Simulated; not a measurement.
Calculated Br-79 nuclear quadrupole resonance for Rb3Sb2Br9

Cell: a Materials Project structure (computed, not necessarily an observed phase), atoms as given.

Space group P-3m1 (No. 164); a = 7.8529, c = 9.7046 Å, γ = 120.00°.

```csv
site,Wyckoff,site symmetry,x,y,z
Rb1,1a,-3m.,0.0000,0.0000,0.0000
Rb2,2d,3m.,0.6667,0.3333,0.6674
Sb,2d,3m.,0.6667,0.3333,0.1907
Br6,6i,.m.,0.8313,0.1687,0.3403
Br11,3e,.2/m.,0.5000,0.5000,0.0000
```

One atom of each set is listed.

All values are calculated (DFT, r2SCAN, plane waves and PAW, scalar-relativistic, 500 eV cutoff, Γ-centred 4×4×3 k-points, Fermi–Dirac smearing 0.02 eV), not measured.

Br-79: I = 3/2, Q = 308.7 mb (year-2017 value). Static lattice, zero field.

Sites with a gradient: Br6 (6 atoms; 1 Sb at 2.67 Å); Br11 (3 atoms; 2 Sb at 2.93 Å, angle 180°).

**Question.** The simulated spectrum has lines at 98.8, 114.8 MHz. Sort them into the sets that belong together, and say which site each set most likely comes from.

**Answer.** For I = 3/2 there is one line, ν = (|C_Q|/2)(1 + η²/3)^½. Br6: 114.8 MHz (|C_Q| = 230 MHz, η = 0.01). Br11: 98.8 MHz (|C_Q| = 198 MHz, η = 0.04).

The sites follow from the calculation. At Br11 V_zz points along the line of its two bonds (within 4°). At Br6 V_zz points along its bond to Sb (within 2°). Like point charges on the first shell alone (each adding as 1/d³) would put Br11 above Br6: the covalent part of each bond and the atoms beyond the first shell count as well.

Without spin–orbit coupling (the program notes it for Sb) the gradients can shift by some per cent, and by up to a factor of two, as the program warns.

The run behind this (14 atoms in its input) took 61 s (wall time) on one thread of Arm Neoverse V2. The command was `dft run input.yaml --threads 1 --pin off --max-ram 2560MiB --backend cpu --events-out ev --progress --plain --runs-dir out`. The host was shared with other jobs. The program was a development build.
